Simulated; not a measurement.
## C under compression and expansion

```
C
1.0
     0.00000    1.78340    1.78340
     1.78340    0.00000    1.78340
     1.78340    1.78340    0.00000
C
2
Direct
  0.50000 0.50000 0.50000
  0.75000 0.75000 0.75000
```

The cell is COD entry 9008564, as deposited and not checked against the literature; nothing was relaxed.

All numbers are computed: DFT, PBE, all-electron LAPW, scalar-relativistic; DFT, PBE, PAW with the program's default frozen-core files, scalar-relativistic.

For LAPW: a Γ-centred 20×20×20 k mesh, Fermi–Dirac smearing of 0.08 eV, basis error target 0.5 meV/atom, no spin polarisation. PAW takes a cutoff of 420 eV at this cell. The runs share mesh, smearing and spin set-up. Plane-wave (PAW) pressures include the program's estimate of the Pulay term.

The cell above is scaled evenly, with fractional coordinates and shape held.

```json
{"V/V(cell)": "0.9400", "V (Å³/atom)": "5.332", "P, LAPW (GPa)": "32.22", "P, PAW (GPa)": "32.20", "gap on the k mesh, LAPW (eV)": "4.28"}
{"V/V(cell)": "0.9500", "V (Å³/atom)": "5.389", "P, LAPW (GPa)": "?", "P, PAW (GPa)": "?", "gap on the k mesh, LAPW (eV)": "?"}
{"V/V(cell)": "0.9600", "V (Å³/atom)": "5.445", "P, LAPW (GPa)": "21.09", "P, PAW (GPa)": "21.08", "gap on the k mesh, LAPW (eV)": "4.23"}
{"V/V(cell)": "0.9750", "V (Å³/atom)": "5.530", "P, LAPW (GPa)": "13.40", "P, PAW (GPa)": "13.41", "gap on the k mesh, LAPW (eV)": "4.20"}
{"V/V(cell)": "0.9800", "V (Å³/atom)": "5.559", "P, LAPW (GPa)": "10.96", "P, PAW (GPa)": "10.96", "gap on the k mesh, LAPW (eV)": "4.19"}
{"V/V(cell)": "0.9900", "V (Å³/atom)": "5.615", "P, LAPW (GPa)": "6.24", "P, PAW (GPa)": "6.25", "gap on the k mesh, LAPW (eV)": "4.16"}
{"V/V(cell)": "1.0000", "V (Å³/atom)": "5.672", "P, LAPW (GPa)": "1.73", "P, PAW (GPa)": "1.75", "gap on the k mesh, LAPW (eV)": "4.14"}
{"V/V(cell)": "1.0100", "V (Å³/atom)": "5.729", "P, LAPW (GPa)": "-2.57", "P, PAW (GPa)": "-2.54", "gap on the k mesh, LAPW (eV)": "4.12"}
{"V/V(cell)": "1.0200", "V (Å³/atom)": "5.786", "P, LAPW (GPa)": "-6.67", "P, PAW (GPa)": "-6.64", "gap on the k mesh, LAPW (eV)": "4.10"}
{"V/V(cell)": "1.0250", "V (Å³/atom)": "5.814", "P, LAPW (GPa)": "-8.65", "P, PAW (GPa)": "-8.61", "gap on the k mesh, LAPW (eV)": "4.09"}
{"V/V(cell)": "1.0400", "V (Å³/atom)": "5.899", "P, LAPW (GPa)": "-14.32", "P, PAW (GPa)": "-14.27", "gap on the k mesh, LAPW (eV)": "4.05"}
{"V/V(cell)": "1.0500", "V (Å³/atom)": "5.956", "P, LAPW (GPa)": "-17.88", "P, PAW (GPa)": "-17.83", "gap on the k mesh, LAPW (eV)": "4.03"}
{"V/V(cell)": "1.0600", "V (Å³/atom)": "6.012", "P, LAPW (GPa)": "-21.28", "P, PAW (GPa)": "-21.22", "gap on the k mesh, LAPW (eV)": "4.01"}
```

Fill in the row V/V(cell) = 0.9500.

P, LAPW (GPa) = 26.53, P, PAW (GPa) = 26.51, gap on the k mesh, LAPW (eV) = 4.26.

What do Birch–Murnaghan fits to the pressures give?

LAPW: V0 = 5.69 Å³/atom, B0 = 433 GPa, B0′ = 3.7; PAW: V0 = 5.69 Å³/atom, B0 = 433 GPa, B0′ = 3.7.

PAW's V0 lies 0.01 % from the all-electron value and its B0 -0.2 %. Symmetry fixes shape and coordinates here, so this is the relaxed modulus.

Run times: 26 timed runs behind this (inputs of 2 atoms) needed 1.7 to 22 s of wall time each (median 10 s), on one thread of Arm Neoverse V1 or Intel Xeon Platinum 8488C (Sapphire Rapids). Launch command of the longest: `dft run input.yaml --threads 1 --pin off --max-ram 2048MiB --backend cpu --events-out ev --progress --plain --runs-dir out`. The hosts were shared, and the program was a development build.
